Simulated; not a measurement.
**GaAs: what 5 defects on Ga sites do to their neighbours**

Host: GaAs (zinc blende type, F-43m), a cell from the COD. Each run holds one defect in a supercell and relaxes the ions at the host's lattice; DFT with the program (plane waves and PAW, scalar-relativistic, PBE). Charged cells have a uniform background.

```
   defect  cell charge  atoms in the cell  neighbours in the host (Å)  after relaxing (Å)  change (%)  gap on the mesh (eV)
Ti for Ga           +1                 54                4 As at 2.45                2.46        +0.6                   0.5
Zn for Ga           -1                 54                4 As at 2.45                2.42        -1.3                   0.5
In for Ga            0                 54                4 As at 2.45                   ?           ?                     ?
Sn for Ga           +1                 54                4 As at 2.45                2.59        +5.8                   0.5
Bi for Ga            0                 54                4 As at 2.45                2.74       +12.1                  none
```

(1) Estimate the withheld values for In for Ga.

## Answers

(1) after relaxing (Å): 2.57; change (%): +5.1; gap on the mesh (eV): 0.5. The neighbours move outwards for In for Ga, Sn for Ga (+1) and Bi for Ga. They move inwards for Zn for Ga (-1). The widest shell is that of Bi for Ga (+12.1 %), the tightest that of Zn for Ga (-1) (-1.3 %). Over the substituted atoms the rank correlation of the mean distance with the covalent radius of the new atom is 0.30; the charge of the cells differs too.

The perfect cells hold 54 atoms, so the defects feel their images. No gap above 0.1 eV remains in the cell of Bi for Ga, so the state there may be spread over the cell or only partly filled; the count of electrons, a small gap of the host in PBE or the small cell can cause that. The calculated pressure of the neutral cells reaches 5 GPa. The atoms started on their sites, so minima off the site may be missed. Runs in which the defect rebuilt its surroundings (a neighbour moved by more than 0.75 Å, or the shell split) are left out, so the table shows the tamer cases.

Run times: 5 timed runs behind this (inputs of 54 atoms) took 2.6 to 3.6 min of wall time each (median 3.3 min), on 4 threads of Arm Neoverse V1 or Intel Xeon 6975P-C (Granite Rapids). Launch command of the longest: `dft run input.yaml --threads 4 --pin off --max-ram 10240MiB --backend cpu --events-out ev --progress --plain --runs-dir out`. The machines were shared with other jobs. The program was a development build.
